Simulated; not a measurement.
## NbIr: the change of energy less free atoms and pressure with volume scale

Periodic Kohn-Sham DFT of a crystal at fixed atoms, scaled to volume_scale times the given cell; pressure positive in compression, energy less spherical unpolarised free atoms, largest_vzz the field gradient of largest size among the nuclei. The results are calculated, by an electronic-structure code.

The cell before it is scaled or strained (space group P4/mmm, No. 123):
```
NbIr
1.0
      2.8782     0.0000     0.0000
      0.0000     2.8782     0.0000
      0.0000     0.0000     3.8742
Nb Ir
1 1
Direct
  0.50000 0.50000 0.50000
  0.00000 0.00000 0.00000
```

Settings of every row: method all-electron LAPW; functional PBEsol; relativity scalar; k mesh 14x14x11; filling fermi-dirac; smearing width 0.05 eV; basis error target 0.25 meV/atom; nucleus gaussian.

Atom start moment: 0 on all atoms.

Limits: no spin-orbit coupling on heavy atoms; the cell comes from a prototype or a list of computed structures and needn't be the stable phase.

```csv
row,volume scale,V (Å³/atom),energy less free atoms (eV/atom),pressure (GPa)
1,0.9405,15.092,-11.0666,9.293
2,0.98,15.726,?,?
3,1,16.047,-11.0675,-8.032
4,1.02,16.368,-11.0467,-12.668
5,1.06,17.01,-10.9796,-20.498
```

Question: what energy less free atoms and pressure should row 2 give?

Worked fit of energy less free atoms. Take u = (V_r/V)^(2/3) − 1 with V_r = 16.207 Å³ an atom, which is twice the finite (Eulerian) strain; such expansions in the strain, on which the Birch-Murnaghan equation of state is built, carry the rest volume and the bulk modulus. The shown rows have u = 0.04867, 0.00664, -0.00657, -0.03172. Least squares give energy less free atoms = −11.0583 − 1.5697 × u + 28.747 × u² eV/atom; a straight line predicts inner rows, each left out in turn, worse (root mean square 0.029 against 9.6e-05 eV/atom). All shown rows lie on it to the printed digit. Its lowest point lies at u = 0.0273, or V = 15.57 Å³ an atom, and the curvature there gives the bulk modulus at fixed shape and fractions, B = (4/9)(1 + u)² E″(u)/V = 278 GPa. Letting shape and atoms relax would as a rule lower it, by much in layered, chain or molecular crystals. The withheld row has u = 0.02029, so the fit gives −11.0583 − 1.5697 × (0.02029) + 28.747 × (0.02029)² = -11.0783 eV/atom.

The calculation gave -11.0785 eV/atom. The fit lies 0.0002 eV/atom (0.2 % of the column's range) above it; its largest miss of a shown row is 0.0000 eV/atom.

Worked fit of pressure. Take u = (V_r/V)^(2/3) − 1 with V_r = 16.207 Å³ an atom, which is twice the finite (Eulerian) strain; such expansions in the strain, on which the Birch-Murnaghan equation of state is built, carry the rest volume and the bulk modulus. The shown rows have u = 0.04867, 0.00664, -0.00657, -0.03172. Least squares give pressure = −10.4101 + 352.228 × u + 1080.42 × u² GPa; a straight line predicts inner rows, each left out in turn, worse (root mean square 1.1 against 0.019 GPa). The rows lie off it by 0.001, -0.008, 0.010, -0.002 (root mean square 0.0065 GPa). The pressure vanishes at u = 0.0273, or V = 15.57 Å³ an atom, and there the bulk modulus at fixed shape and fractions is B = −V dP/dV = (2/3)(1 + u) dP/du = 282 GPa. Letting shape and atoms relax would as a rule lower it, by much in layered, chain or molecular crystals. The withheld row has u = 0.02029, so the fit gives −10.4101 + 352.228 × (0.02029) + 1080.42 × (0.02029)² = -2.819 GPa.

The calculation gave -2.843 GPa. The fit lies 0.024 GPa (0.081 % of the column's range) above it; its largest miss of a shown row is 0.010 GPa.

Timing: 5 timed runs behind this (inputs of 2 atoms) took 2.1 to 2.6 min of wall time each (median 2.1 min), on one thread of Arm Neoverse V1. Launch command: `dft run input.yaml --threads 1 --pin off --max-ram 2048MiB --backend cpu --events-out ev --progress --plain --runs-dir out`. The hosts were shared with other jobs. The program was a development build.
